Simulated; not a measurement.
Runs of the program on ScAs. The structure is cubic, space group Fm-3m (No. 225). Conventional cell: a = 5.464 Å, b = 5.464 Å, c = 5.464 Å, α = 90.00°, β = 90.00°, γ = 90.00°. Around As (site symmetry m-3m) lie 6 Sc at 2.73 Å. Sc (site symmetry m-3m) is surrounded by 6 As at 2.73 Å.

| task | level | spin | cell | k mesh | cutoff (eV) | points for each segment of the path | gap on the mesh (eV) | pressure (GPa) | relaxed volume (Å³/atom) |
| --- | --- | --- | --- | --- | --- | --- | --- | --- | --- |
| band structure | RPBE | off | as given | 8 × 8 × 8 | 420 | 14 | none | 3.4 | - |
| band structure | r2SCAN | SOC, no magnetisation | as given | 6 × 6 × 6 | 500 | 14 | none | (b) | - |
| relaxation of cell and atoms | revPBE+D4 | off | relaxed | 8 × 8 × 8 | 420 | - | - | 0.0 | (a) |
| band structure | BLYP | off | as given | 8 × 8 × 8 | 420 | 14 | none | 4.8 | - |
| relaxation of cell and atoms | PBEsol+D3(BJ) | off | relaxed | 8 × 8 × 8 | 420 | - | - | 0.0 | 19.03 |

Alike in all rows: potentials or basis built-in PAW; smearing fermi-dirac 0.05 eV.

Task: Fill in the values left out.

Result: (a) 19.85; (b) 0.6.

Caveats: the PAW data sets come from PBE, with cores solved anew for the run's functional, which leaves a small shift of forces and pressure; the plane-wave basis is chosen anew once the cell has moved, so the energies of steps on either side of that aren't comparable (some runs).

A k mesh can miss the band edges, and rows without SOC leave out spin-orbit coupling on As.

A gap of «none» marks a metal or a gap under the smearing width.

Runs at the PBE level aren't shown here.

Wall times with 2 atoms in the input: RPBE band structure, 0.75 s; BLYP band structure, 0.82 s; PBEsol+D3(BJ) cell relaxation, 1.6 s; revPBE+D4 cell relaxation, 1.7 s; r2SCAN band structure with spin-orbit coupling, 32 s. They ran on 2 threads of AMD EPYC 9R45 (Zen 5) or Arm Neoverse V1. This isn't a like-for-like benchmark. The hosts were shared with other jobs. The program was a development build.
